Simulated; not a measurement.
# HfS2 (P-3m1): a series of runs

Aim: see how the results for HfS2 move with the level of theory and the settings. Levels: PBE, PBEsol+D3(BJ)+U, LDA+U. Tasks: single point, relaxation of cell and atoms.

Everything below comes from runs of the program. Logs are shortened: lines on timing, memory, paths and dates and some standing lists are left out, and cuts for length are marked.

**Measured values to compare with.**

From “Stress-Tuned Optical Transitions in Layered 1T-MX2 (M= Hf, Zr, Sn; X= S, Se) Crystals”, 2022, arxiv:2210.12074, for a bulk crystal of HfS2: band gap 1.96 eV (indirect).

The runs below are set against these values where they give the same quantity.

## Step 1: The crystal as given

It takes space group P-3m1 (No. 164, trigonal). The conventional cell has a = 3.640 Å, b = 3.640 Å, c = 6.056 Å, α = 90.00°, β = 90.00°, γ = 120.00°. Hf (site symmetry -3m) has 6 S at 2.54 Å as nearest neighbours. S (site symmetry 3m) is surrounded by 3 Hf at 2.54 Å.

The cell is a database's computed one.

## Step 2: Single point, PBE

input.yaml

```yaml
crystal:
  lattice:
    - [3.63966418, 0.0, 0.0]
    - [-1.81983209, 3.1520416411, 0.0]
    - [0.0, 0.0, 6.05556247]
  atoms:
    - { symbol: Hf, position: [0.0, 0.0, 0.0] }
    - { symbol: S, position: [0.3333333333, 0.6666666667, 0.23604795] }
    - { symbol: S, position: [0.6666666667, 0.3333333333, 0.76395205] }
kpoints:
  mp_grid: { grid: [4, 4, 2] }
scf:
  occupations: { method: fermi_dirac, width: 0.02 }
hamiltonian:
  xc: pbe
  pseudopotentials: { kind: all_electron, lapw: { basis_error: 0.002 } }
output:
  forces: true
  stress: true
  eigenvalues: true
```

Potentials or basis: all-electron LAPW, scalar-relativistic.

Started as:

```sh
> dft run input.yaml --threads 2 --pin off --max-ram 5120MiB --backend cpu --events-out ev --progress --plain --runs-dir out
```

The program printed:

```text
Warning: RAYON_NUM_THREADS=2 ignored (pool sized by the plan → 2); use --threads N
LAPW: plane waves up to 7.829 Å⁻¹, error target 2.0e-3 eV per atom; small_component_spin mean_spin; S in spheres of 1.078 Å, 14 of its electrons in bands, Dirac shells []; Hf in spheres of 1.464 Å, 36 of its electrons in bands, Dirac shells [] (how accurate: hamiltonian.pseudopotentials.lapw.basis_error, Limitations)
Engine: dft, x86_64-unknown-linux-gnu
Pseudopotentials: kind: all_electron
Pseudopotential: Hf, LAPW, valence charge 36, lapw/all_electron/scalar/gaussian/Hf, Koelling and Harmon's equation, gaussian nucleus
Pseudopotential: S, LAPW, valence charge 14, lapw/all_electron/scalar/gaussian/S, Koelling and Harmon's equation, gaussian nucleus
Functional definition: PBE
  parameter kappa = 0.804
  parameter beta = 0.06672455060314922
  exchange = pbe_x(kappa = kappa, mu = beta*pi^2/3)
  correlation = pbe_c(beta = beta)
Crystal: 3 atoms, lattice volume = 69.472 Å³
Basis set: ecut = 233.51924154956103 eV, 549 PW (Γ), exchange–correlation at level 2
Bands: 39, of which v1, the nominal top of the filled ones, is band 32 counted from 1 (31 counted from 0)
Symmetry: 12 space group operations
Space group: P-3m1 (ITA 164), of the structure as read, at distance tolerance 4.1e-5 Å
k-points: 8 of 32
Non-local potential: Hf, projectors of the file, none
Non-local potential: S, projectors of the file, none
Initial density: superposition of atomic densities (chi_scale 0.1, normalization cell, long waves kept (reshape's long-wave potential 0.18 eV rms))
Initial wavefunctions: plane waves of lowest kinetic energy (no species holds an atomic orbital)
Functional: x = pbe(κ = 0.804, μ = 0.2195149727645171), c = pbe(β = 0.06672455060314922)
iter 1 solved again at ethr=3.83e-3 eV; its pass at ethr=1.00e-1 eV (dr2=2.45e0 eV) is discarded
SCF iter   1: F=—  HF=-431981.126494 eV  |F-HF|=—  |Δ(HF+E_count)|=         —  Δρ=4.82e-2  dr2=2.45e0  ethr=3.83e-3  ⟨swp⟩=2.0  Hψ=2077  notcnv=0
preconditioner: auto → Resta (q_TF=auto, 2.691 Å⁻¹)  ε∞=3.6  [insulator: Δε(μ)=2.188 eV  Ē_g=16.543 eV  σ=0.020 eV  W_gap=1.00  n_scr=22 (ndim 8)  ℏωp=26.7 eV  f_vac=0.177  D(μ)=0.00/eV (n_scr^D=0)  ε∞_Penn≈3.6]
SCF iter   2: F=—  HF=-431980.282078 eV  |F-HF|=—  |Δ(HF+E_count)|=   8.44e-1  Δρ=1.86e-2  dr2=3.71e-1  ethr=3.83e-3  ⟨swp⟩=3.0  Hψ=949  notcnv=0
SCF iter   3: F=—  HF=-431980.227442 eV  |F-HF|=—  |Δ(HF+E_count)|=   5.46e-2  Δρ=1.14e-2  dr2=1.24e-1  ethr=5.79e-4  ⟨swp⟩=2.9  Hψ=945  notcnv=0
SCF iter   4: F=—  HF=-431980.216056 eV  |F-HF|=—  |Δ(HF+E_count)|=         —  Δρ=4.18e-3  dr2=1.50e-2  ethr=1.93e-4  ⟨swp⟩=2.1  Hψ=936  notcnv=0
the basis was enlarged: its passes take 187.4 KiB over the memory plan, 2 of 2 planned eigensolver slots
SCF iter   5: F=—  HF=-431980.211598 eV  |F-HF|=—  |Δ(HF+E_count)|=   4.46e-3  Δρ=1.40e-3  dr2=1.61e-3  ethr=2.34e-5  ⟨swp⟩=2.4  Hψ=939  notcnv=0
iter 6 solved again at ethr=1.95e-7 eV; its pass at ethr=2.51e-6 eV (dr2=1.25e-4 eV) is discarded
SCF iter   6: F=—  HF=-431980.212994 eV  |F-HF|=—  |Δ(HF+E_count)|=   1.40e-3  Δρ=4.05e-4  dr2=1.25e-4  ethr=1.95e-7  ⟨swp⟩=2.0  Hψ=1570  notcnv=0
SCF iter   7: F=—  HF=-431980.213270 eV  |F-HF|=—  |Δ(HF+E_count)|=   2.77e-4  Δρ=8.76e-5  dr2=8.69e-6  ethr=1.95e-7  ⟨swp⟩=3.0  Hψ=934  notcnv=0
SCF iter   8: F=—  HF=-431980.213296 eV  |F-HF|=—  |Δ(HF+E_count)|=   2.56e-5  Δρ=2.32e-5  dr2=6.01e-7  ethr=1.36e-8  ⟨swp⟩=3.0  Hψ=946  notcnv=0
SCF iter   9: F=-431980.213298 eV  HF=-431980.213298 eV  |F-HF|=9.25e-8  |Δ(HF+E_count)|=   2.13e-6  Δρ=6.33e-6  dr2=4.45e-8  ethr=9.38e-10  ⟨swp⟩=3.0  Hψ=937  notcnv=0
SCF 1 converged in 9 iterations: F = -431980.213298 eV  dr2 = 4.45e-8
SCF converged after 9 iterations
Free energy (F): -431980.213298 eV
Harris-Foulkes:  -431980.213298 eV  (|F-HF|=9.25e-8)
Internal energy: -431980.213298 eV  (E = F + TS)
E sigma→0 (E₀):  -431980.213298 eV
Fermi energy:    9.586514 eV
--- Per-component energies (eV) ---
  E_band       = -4594.078717
  E_kinetic    = 478305.979950
  E_xc         = -9812.058857
  E_electrostatic = -900474.134392  (all electrons and nuclei)
  E_smearing   = -0.000000  (= −TS)
  E_closure    = 0.000000  (closes the sum)
  E_atoms      = -431960.085912  (free atoms, spherical and without spin; not in F)
  Σ components = -431980.213298   (vs F -431980.213298, Δ=0.00e0)
  Basis errors (estimates in eV, not in F): energy 9.0e-4 per atom: plane waves 8.1e-4 (4.8e-4 summed), levels above the bands 8.8e-166, relativity 5.2e-8, radial functions 8.7e-5, core shells 1.3e-6; eigenvalues (radial functions only) 4.0e-6; not estimated: angular momenta, meshes, grids; target (lapw.basis_error) 2.0e-3; muffin-tin radii S 1.078 Å, Hf 1.464 Å
--- Forces (eV/Å), atoms counted from 1 ---
  atom   1  Hf     0.00000000     0.00000000     0.00000000
  atom   2  S      0.00000000     0.00000000     0.19338447
  atom   3  S     -0.00000000    -0.00000000    -0.19338447
  max |Σ_I F_I| component: 4.63e-18 eV/Å
--- Stress (GPa, compression-positive) ---
        2.278767       0.000000       0.000000
        0.000000       2.278767       0.000000
        0.000000       0.000000       2.329945
  P = ⅓ Tr σ = 2.2958 GPa (22.958 kbar)
--- Band table (eV; the first three rows and the last of 8) ---
  k-point 0: bands = ["-195.2901", "-195.2901", "-192.4166", "-192.4140", "-192.4140", "-192.3876", "-192.3876", "-140.0601", "-140.0601", "-140.0568", "-140.0568", "-140.0568", "-140.0568", "-52.9758", "-21.6666", "-21.5413", "-21.5413", "-3.9761", "-3.0953", "-2.9420", "-2.9227", "-2.9227", "-2.9168", "-2.9168", "-2.8974", "-2.1409", "4.4689", "6.2534", "6.2534", "8.9720", "8.9977", "8.9977", "11.0142", "11.0142", "11.6961", "14.5359", "14.5861", "14.5861", "14.9027"]
  k-point 1: bands = ["-195.2901", "-195.2901", "-192.4166", "-192.4140", "-192.4140", "-192.3876", "-192.3876", "-140.0601", "-140.0601", "-140.0568", "-140.0568", "-140.0568", "-140.0568", "-52.9758", "-21.6667", "-21.5413", "-21.5413", "-3.8173", "-3.1435", "-2.9420", "-2.9227", "-2.9227", "-2.9168", "-2.9168", "-2.8974", "-2.3701", "5.3627", "6.2790", "6.2790", "7.4405", "8.9089", "8.9089", "10.9847", "10.9847", "11.9516", "14.8991", "14.8991", "15.2156", "16.3962"]
  k-point 2: bands = ["-195.2901", "-195.2901", "-192.4166", "-192.4140", "-192.4140", "-192.3876", "-192.3876", "-140.0601", "-140.0601", "-140.0568", "-140.0568", "-140.0568", "-140.0568", "-52.9727", "-21.6489", "-21.6363", "-21.5630", "-3.3977", "-3.0446", "-2.9368", "-2.9231", "-2.9186", "-2.9160", "-2.9080", "-2.8587", "-2.2777", "5.1796", "5.8046", "6.4383", "6.5343", "8.0415", "8.6501", "10.7013", "12.2653", "12.5452", "14.4711", "14.7329", "16.5252", "16.9805"]
  k-point 7: bands = ["-195.2901", "-195.2901", "-192.4166", "-192.4140", "-192.4140", "-192.3876", "-192.3876", "-140.0601", "-140.0601", "-140.0568", "-140.0568", "-140.0568", "-140.0568", "-52.9696", "-21.6947", "-21.6306", "-21.6203", "-3.0423", "-3.0004", "-2.9322", "-2.9268", "-2.9218", "-2.9194", "-2.9056", "-2.4615", "-2.3755", "4.9387", "5.3552", "6.3211", "6.8037", "7.1344", "7.7947", "11.6030", "11.9033", "13.0520", "14.4539", "15.5986", "16.9589", "17.4014"]
```

Wall time 2.9 s (2 threads of Intel Xeon Platinum 8375C at 2.90GHz (Ice Lake), shared host); peak memory 0.32 GiB.

What came out:

| Property | Result |
| --- | --- |
| Free energy | -431980.2133 eV |
| Pressure | 2.3 GPa |
| Largest force | 0.193 eV/Å |
| Band gap on the k mesh | 1.18 eV, indirect (least direct gap 2.02 eV) |

Forces in eV/Å, atoms in the order of the input:
```
Hf   0.000  0.000  0.000
S    0.000  0.000  0.193
S    0.000  0.000 -0.193
```

Levels at points of the mesh, in eV from the valence-band top:
```tsv
k point	band 28	band 29	band 30	band 31	band 32	band 33	band 34	band 35	band 36	band 37
(0.00, 0.00, 0.00)	-2.74	-2.74	-0.03	0.00	0.00	2.02	2.02	2.70	5.54	5.59
(0.00, 0.00, -0.50)	-2.72	-2.72	-1.56	-0.09	-0.09	1.99	1.99	2.95	5.90	5.90
(0.00, -0.50, 0.00)	-2.82	-2.43	-2.37	-1.72	-1.20	1.33	4.06	4.06	6.37	6.47
(0.00, -0.50, -0.50)	-3.29	-2.54	-2.26	-1.03	-0.88	1.18	4.05	4.10	5.87	6.04
```

Caveat: the k mesh is coarse (spacing up to 0.52 Å⁻¹), so the values aren't converged; spin-orbit coupling is left out, which moves the levels of the heavy elements; this functional lacks dispersion, which binds the layers, so the pressure and a relaxed spacing across them are unreliable.

## Step 3: Relaxation of cell and atoms, PBEsol+D3(BJ)+U (cell stretched)

input.yaml

```yaml
crystal:
  lattice:
    - [3.7342429211, 0.0, 0.0]
    - [-1.8671214605, 3.2339492335, 0.0]
    - [0.0, 0.0, 6.2129197004]
  atoms:
    - { symbol: Hf, position: [0.0, 0.0, 0.0] }
    - { symbol: S, position: [0.3333333333, 0.6666666667, 0.23604795] }
    - { symbol: S, position: [0.6666666667, 0.3333333333, 0.76395205] }
kpoints:
  mp_grid: { grid: [8, 8, 5] }
scf:
  occupations: { method: cold, width: 0.1 }
  convergence: { dr2_threshold: 1.0e-08 }
hamiltonian:
  xc: pbesol
  dispersion: d3bj
  pseudopotentials: { kind: all_electron, lapw: { basis_error: 0.001 } }
  hubbard:
    sites: [{ species: Hf, l: d, u_eff: 6.2 }]
    double_counting: fll
    projectors: atomic
output:
  forces: true
  stress: true
relax:
  f_tol: 0.005
  max_steps: 60
  cell: {}
```

Potentials or basis: all-electron LAPW, scalar-relativistic.

Started as:

```sh
> dft run input.yaml --threads 2 --pin off --max-ram 5120MiB --backend cpu --events-out ev --progress --plain --runs-dir out
```

The program printed:

```text
Warning: RAYON_NUM_THREADS=2 ignored (pool sized by the plan → 2); use --threads N
The last accepted step is kept in <dir> (removed where the run ends without a failure and the disk answers)
Hf: projections on atomic orbitals take those of the free atom 1s2 2s2 2p6 3s2 3p6 3d10 4s2 4p6 4d10 4f14 5s2 5p6 5d2 6s2, of charge +0.00 (hamiltonian.pseudopotentials.projection_atoms)
S: projections on atomic orbitals take those of the free atom 1s2 2s2 2p6 3s2 3p4, of charge +0.00 (hamiltonian.pseudopotentials.projection_atoms)
LAPW: plane waves up to 8.224 Å⁻¹, error target 1.0e-3 eV per atom; small_component_spin mean_spin; S in spheres of 1.075 Å, 14 of its electrons in bands, Dirac shells []; Hf in spheres of 1.454 Å, 42 of its electrons in bands, Dirac shells [] (how accurate: hamiltonian.pseudopotentials.lapw.basis_error, Limitations)
[... 2 set-up lines as earlier in the session ...]
Pseudopotential: Hf, LAPW, valence charge 42, lapw/all_electron/scalar/gaussian/Hf, Koelling and Harmon's equation, gaussian nucleus
[... 1 set-up line as earlier in the session ...]
Functional definition: PBEsol
[... 145 lines left out ...]
  Σ components = -431816.537361   (vs F -431816.537361, Δ=0.00e0)
  Basis errors (estimates in eV, not in F): energy 5.9e-4 per atom: plane waves 5.6e-4 (3.3e-4 summed), levels above the bands 0.0e0, relativity 3.2e-8, radial functions 2.6e-5, core shells 9.0e-8; eigenvalues (radial functions only) 6.4e-7; not estimated: angular momenta, meshes, grids; target (lapw.basis_error) 1.0e-3; muffin-tin radii S 1.019 Å, Hf 1.378 Å
--- Forces (eV/Å), atoms counted from 1 ---
  atom   1  Hf     0.00000000    -0.00000000     0.00000000
  atom   2  S     -0.00000000    -0.00000000     0.00017980
  atom   3  S      0.00000000     0.00000000    -0.00017980
  max |Σ_I F_I| component: 9.25e-18 eV/Å
--- Stress (GPa, compression-positive) ---
        0.003433      -0.000000      -0.000000
       -0.000000       0.003433      -0.000000
       -0.000000      -0.000000      -0.015558
  P = ⅓ Tr σ = -0.0029 GPa (-0.029 kbar)
Occupation matrices written to <dir>
--- Relaxed structure (7 steps of the walk, 6 accepted, 1 SCFs on fresh bases) ---
  F+E_penalty+E_count = -431816.53736147 eV   max|allowed force component| = 1.798e-4 eV/Å   (the final SCF, on the basis selected at the relaxed cell)
  cell:  # Å, volume = 63.8188 Å³
    - [3.651842667561982, -2.8230494242125527e-11, 6.710503343949886e-18]
    - [-1.8259213337565425, 3.162588520746722, 2.4562146957307645e-18]
    - [1.1164731193692572e-17, 1.1164731192875759e-17, 5.525785398045535]
  atoms:
    - { symbol: Hf, position: [-5.3751488790090926e-36, 1.0421862432807683e-34, 2.781904613015566e-68] }
    - { symbol: S, position: [0.33333333333333326, 0.6666666666666666, 0.2576383582484941] }
    - { symbol: S, position: [0.6666666666666666, 0.33333333333333326, 0.7423616417515058] }
```

Run time: 78 s. Hardware: 2 threads of Intel Xeon Platinum 8375C at 2.90GHz (Ice Lake), shared host; peak memory 0.53 GiB.

What came out:

| Property | Result |
| --- | --- |
| Free energy | -431816.5374 eV |
| Relaxed volume | 21.27 Å³/atom |
| Relaxed cell | a = 3.652 Å, b = 3.652 Å, c = 5.526 Å, α = 90.00°, β = 90.00°, γ = 120.00° |
| Space group after relaxing (to 0.05 Å) | P-3m1 (No. 164) |
| Energy gained by relaxing | 50.7 meV/atom |
| Ionic steps | 7 |
| Pressure after relaxing | 0.0 GPa |
| Band gap on the k mesh | 1.32 eV |

Step by step:
```tsv
step	energy change (eV)	largest force (eV/Å)	volume (Å³)
1	0.0000	0.5618	75.03
2	-0.0745	0.6180	69.15
3	-0.1457	0.2027	64.30
4	-0.1508	0.0825	64.17
5	-0.1518	0.0022	63.91
6	-0.1518	0.0001	63.82
7	-0.1520	0.0002	63.82
```

Final structure:
```yaml
crystal:
  lattice:
    - [3.65184, 0.00000, 0.00000]
    - [-1.82592, 3.16259, 0.00000]
    - [0.00000, 0.00000, 5.52579]
  atoms:
    - { symbol: Hf, position: [0.00000, 0.00000, 0.00000] }
    - { symbol: S, position: [0.33333, 0.66667, 0.25764] }
    - { symbol: S, position: [0.66667, 0.33333, 0.74236] }
```

Caveat: spin-orbit coupling is left out, which moves the levels of the heavy elements; an odd mesh through Γ misses points on the zone boundary, where band edges often lie.

(Part 1 of 2 ends here.)
